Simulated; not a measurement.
Molecular dynamics on a 2×2×2 supercell (16 atoms) of AgI (F-43m), relaxed with r2SCAN. Forces come from PBE: Langevin thermostat and barostat (NPT), 100 K, steps of 3 fs. Spin polarisation is off, nuclei are classical, and the run is far too short for thermal averages.

```yaml
crystal:
  lattice:
    - [0.0, 6.5772656182, 6.5772656182]
    - [6.5772656182, 0.0, 6.5772656182]
    - [6.5772656182, 6.5772656182, 0.0]
  atoms:
    - { symbol: Ag, position: [0.0, 0.0, 0.0] }
    - { symbol: I, position: [0.125, 0.125, 0.125] }
    - { symbol: Ag, position: [0.0, 0.0, 0.5] }
    - { symbol: I, position: [0.125, 0.125, 0.625] }
    - { symbol: Ag, position: [0.0, 0.5, 0.0] }
    - { symbol: I, position: [0.125, 0.625, 0.125] }
    - { symbol: Ag, position: [0.0, 0.5, 0.5] }
    - { symbol: I, position: [0.125, 0.625, 0.625] }
    - { symbol: Ag, position: [0.5, 0.0, 0.0] }
    - { symbol: I, position: [0.625, 0.125, 0.125] }
    - { symbol: Ag, position: [0.5, 0.0, 0.5] }
    - { symbol: I, position: [0.625, 0.125, 0.625] }
    - { symbol: Ag, position: [0.5, 0.5, 0.0] }
    - { symbol: I, position: [0.625, 0.625, 0.125] }
    - { symbol: Ag, position: [0.5, 0.5, 0.5] }
    - { symbol: I, position: [0.625, 0.625, 0.625] }
kpoints:
  mp_grid: { grid: [2, 2, 2] }
hamiltonian:
  xc: pbe
scf:
  occupations: { method: fermi_dirac, width: 0.02 }
md:
  ensemble: npt_langevin
  temperature: 100
  timestep: 3.0
  n_steps: 40
  initial_velocities: maxwell_boltzmann
  seed: 3636
```

Command: `dft run input.yaml --threads 4 --pin off --max-ram 3686MiB --backend cpu --events-out ev --progress --plain --runs-dir out`. It ended after 7.6 min on 4 threads of Arm Neoverse N1, with other jobs on the host; peak host memory 2.7 GiB.

```
step  t (fs)  T (K)  free energy F from step 0 (meV/atom)  kinetic energy (meV/atom)  pressure (GPa)  volume (Å³/atom)  largest force (eV/Å)
   0       0     94                                   0.0                       12.1            0.80             35.57                  0.00
   1       3     95                                   0.0                       12.3            0.80             35.57                  0.03
   2       6    115                                   0.1                       14.9            0.80             35.57                  0.06
   3       9    112                                   0.1                       14.5            0.79             35.60                  0.09
   4      12    119                                   0.2                       15.4            0.76             35.64                  0.12
   5      15    111                                   0.3                       14.4            0.73             35.67                  0.14
   6      18    112                                   0.4                       14.5            0.70             35.72                  0.17
   7      21    115                                   0.5                       14.9            0.66             35.78                  0.19
   8      24    111                                   0.6                       14.4            0.60             35.86                  0.21
   9      27    114                                   0.8                       14.8            0.55             35.93                  0.22
  10      30    110                                   1.1                       14.2            0.49             36.01                  0.24
  11      33    104                                   1.3                       13.4            0.43             36.10                  0.27
  12      36     93                                   1.6                       12.0            0.36             36.20                  0.29
  13      39     87                                   1.9                       11.2            0.30             36.30                  0.31
  14      42     78                                   2.2                       10.0            0.23             36.39                  0.32
  15      45     68                                   2.5                        8.8            0.17             36.48                  0.34
  16      48     66                                   2.8                        8.5            0.11             36.56                  0.35
  17      51     63                                   3.1                        8.1            0.05             36.66                  0.36
  18      54     59                                   3.5                        7.6           -0.01             36.75                  0.36
  19      57     57                                   3.8                        7.4           -0.07             36.84                  0.36
  20      60     58                                   4.2                        7.5           -0.12             36.92                  0.36
```

The temperature starts at 94 K, is lowest at step 19 (57 K, 57 fs) and ends at 58 K. The thermostat hasn't had time to restore it. The atoms start on their lattice sites with kinetic energy alone, so much of it first passes into potential energy. The job's limit cut the run after 20 of 40 steps.

Positions (Å) and forces (eV/Å) at step 20:
```
cell (Å): 0.000 6.660 6.660; 6.660 0.000 6.660; 6.660 6.660 0.000
Ag  -0.040  -0.016  -0.006    -0.016   0.209  -0.040
I    1.642   1.671   1.669     0.075  -0.019  -0.100
Ag   3.397   3.369  -0.033    -0.075  -0.038   0.193
I    5.025   5.023   1.655    -0.098  -0.058   0.127
Ag   3.367   0.032   3.333    -0.188  -0.008   0.024
I    4.962   1.722   4.911    -0.041  -0.002   0.357
Ag   6.656   3.327   3.337     0.054  -0.012  -0.126
I    8.360   4.899   4.981    -0.078   0.283  -0.033
Ag  -0.020   3.257   3.277    -0.039   0.097   0.121
I    1.575   5.035   5.016     0.211  -0.196  -0.112
Ag   3.319   6.631   3.319     0.026  -0.011   0.122
I    4.980   8.338   5.060     0.124  -0.221  -0.187
Ag   3.339   3.394   6.769    -0.134  -0.106  -0.195
I    4.950   5.025   8.358     0.216  -0.045  -0.046
Ag   6.696   6.600   6.635    -0.013  -0.008  -0.026
I    8.330   8.259   8.329    -0.023   0.134  -0.079
```
